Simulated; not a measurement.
ZnNi: enthalpy under pressure, worked through

All numbers below come from DFT PBEsol, scalar-relativistic, plane waves, PAW. (420 eV cutoff, 16×16×14 k-mesh, Gaussian smearing of 0.10 eV, no spin polarisation)

The relaxed crystal:

```
Zn Ni
1.0
     2.66851    0.00000    0.00000
     0.00000    2.66851    0.00000
     0.00000    0.00000    3.22078
Zn Ni
1 1
Direct
  0.50000 0.50000 0.50000
  0.00000 0.00000 0.00000
```

Cell and atoms were relaxed at each target pressure within the start's symmetry (P4/mmm), at zero temperature; other phases can be more stable under pressure. H = E + PV with P the target; E is the free energy at the smearing used, whose derivative the pressure is, per atom and counted from zero pressure. Spin polarisation was left out, and a magnetic state may lie lower.

```csv
P (GPa),V (Å³/atom),E − E0 (meV),H − H0 (meV)
0,11.468,0.0,0.0
2,11.337,0.8,142.3
5,11.156,4.7,352.9
10,10.894,17.0,696.9
20,10.452,57.8,1362.5
40,9.789,179.6,2623.5
```

Thermodynamics gives dH/dP = V along a relaxed path. Integrate V over P by the trapezoid rule and compare with the computed enthalpies.

With 1 eV/Å³ = 160.22 GPa, each step adds the mean volume times ΔP / 160.22:
| P (GPa) | ∫V dP (meV) | H − H0 (meV) | difference (meV) |
| --- | --- | --- | --- |
| 2 | 142.3 | 142.3 | 0.0 |
| 5 | 352.9 | 352.9 | 0.0 |
| 10 | 697.0 | 696.9 | 0.1 |
| 20 | 1363.1 | 1362.5 | 0.6 |
| 40 | 2626.4 | 2623.5 | 3.0 |

V(P) curves upward, so the trapezoid rule runs high; integrating a smooth curve through the same points (P as a polynomial of degree 4 in ln V) puts that excess at about 3.2 meV at 40 GPa, against the 3.0 meV found.

At 40 GPa, how much of the enthalpy change is stored energy and how much is the PV term?

E rises by 180 meV/atom and PV is 40 × 9.789 / 160.22 = 2444 meV/atom, so PV makes 93 % of ΔH. So between rival structures at high pressure a small difference in volume can outweigh the difference in energy: 1 % of this volume is worth 24.4 meV/atom at this pressure.

What bulk modulus do the lowest pressures give, and how is the compression shared among the axes?

From the pressures that the runs reached, -1.99 GPa (11.603 Å³) and 2.01 GPa (11.337 Å³), B = −ΔP/Δln V = 4.00 / 0.0232 = 172 GPa, a mean over that range. The linear compressibilities −Δln(length)/ΔP are 1.84 along a, 1.84 along b, 2.12 along c (in TPa⁻¹). With fixed angles they add up to 1/B: 5.80 against 5.80. Softest: c, at 36 % of the volume change per axis.

Time and hardware: 7 of the runs behind this (inputs of 2 atoms) took 28 to 35 s of wall time each (median 34 s), on one thread of Arm Neoverse V2. Of these: PBEsol cell relaxation, 35 s. Launch command: `dft run input.yaml --threads 1 --pin off --max-ram 2560MiB --backend cpu --events-out ev --progress --plain --runs-dir out`. The hosts were shared with other jobs. The program was a development build.
